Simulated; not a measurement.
The system is TiBr2.

```
Br Ti
1.0
     3.62900    0.00000    0.00000
    -1.81450    3.14281    0.00000
     0.00000    0.00000    6.49200
Br Ti
2 1
Cartesian
  1.8145 1.0476 4.8690
  0.0000 2.0952 1.6230
  0.0000 0.0000 0.0000
```

* Program: an electronic-structure code
* Task: relaxation of cell and atoms
* Functional: r2SCAN
* Potentials or basis: built-in PAW
* Cutoff: 500 eV (not typed: the program's choice for these potentials)
* k mesh: 8 × 8 × 4
* Occupations: fermi-dirac, width 0.05 eV
* Spin: no spin polarisation

At the start: volume 24.68 Å³/atom.

Question: Where does the relaxation end?

Answer: It ends after 7 steps and the volume is 24.55 Å³/atom (-0.5 %); space group P-3m1 (No. 164, to 0.05 Å).

Step by step:
```
step  energy change (eV)  largest force (eV/Å)  volume (Å³)
   1              0.0000                0.2031        74.04
   2             -0.0260                0.1793        71.92
   3             -0.0312                0.0395        71.93
   4             -0.0328                0.0124        73.30
   5             -0.0330                0.0013        73.55
   6             -0.0330                0.0000        73.66
   7             -0.0330                0.0000        73.66
```

Final structure:
```cif
data_structure
_symmetry_space_group_name_H-M 'P 1'
_symmetry_Int_Tables_number 1
_cell_length_a 3.5301
_cell_length_b 3.5301
_cell_length_c 6.8252
_cell_angle_alpha 90.000
_cell_angle_beta 90.000
_cell_angle_gamma 120.000
_cell_volume 73.66
loop_
_atom_site_label
_atom_site_type_symbol
_atom_site_fract_x
_atom_site_fract_y
_atom_site_fract_z
_atom_site_occupancy
Br1 Br 0.66667 0.33333 0.75783 1
Br2 Br 0.33333 0.66667 0.24217 1
Ti1 Ti 0.00000 0.00000 0.00000 1
```

Caveat: the plane-wave basis is chosen anew once the cell has moved, so the energies of steps on either side of that aren't comparable; the PAW data sets come from PBE, with cores solved anew for the run's functional, which leaves a small shift of forces and pressure.

The r2SCAN cell relaxation behind this (3 atoms in its input) took 26 s of wall time on 2 threads of Arm Neoverse V2, with a peak memory of 0.54 GiB. Launch command: `dft run input.yaml --threads 2 --pin off --max-ram 5632MiB --backend cpu --events-out ev --progress --plain --runs-dir out`. The host was shared, and the program was a development build.
